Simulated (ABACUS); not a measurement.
## ZrIr under changes of volume

One of the cells (18.264 Å³/atom); the others are scaled copies at fixed shape and fractional positions:

```
Ir Zr
1.0
     3.31800    0.00000    0.00000
     0.00000    3.31800    0.00000
     0.00000    0.00000    3.31800
Ir Zr
1 1
Direct
  0.00000 0.00000 0.00000
  0.50000 0.50000 0.50000
```

* Program: ABACUS 3.10.1
* Functional: PBE
* Potentials or basis: PseudoDojo NC SR 0.4.1 PBE standard
* Cutoff: 925 eV
* Density cutoff: 3701 eV
* Basis: plane waves
* k mesh: 8 × 8 × 8
* Occupations: fermi-dirac, width 0.05 eV
* Spin: no spin polarisation

```csv
volume (Å³/atom),energy over the lowest point (meV/atom),pressure (GPa)
17.168,27.51,10.7
17.534,8.70,6.0
17.899,0.00,1.7
18.264,?,?
18.629,9.24,-5.6
18.995,25.53,-8.7
19.360,48.61,-11.5
```

Question: What does the run at 18.264 Å³/atom give?

Answer: Energy over the lowest point 0.47 meV/atom; pressure -2.1 GPa.

Worked out: A Birch-Murnaghan fit of order 3 (a polynomial in V^(-2/3)) to the other rows has its minimum at 18.06 Å³/atom with B0 = V·E''(V) = 190 GPa and B' = 3.9. It gives 0.48 meV/atom at 18.264 Å³/atom, against the run's 0.47, and -dE/dV = -2.1 GPa, against -2.1.

Energies are extrapolated to zero smearing.

Time and hardware: 7 timed runs behind this (PBE equation of state; inputs of 2 atoms) took 4.7 to 5.4 s of wall time each (median 4.8 s), on 4 MPI ranks of AMD EPYC 9R14 (Zen 4). Launch command: `OMP_NUM_THREADS=1 mpirun -np 4 abacus > log`. The hosts were shared with other jobs, which can slow a run.
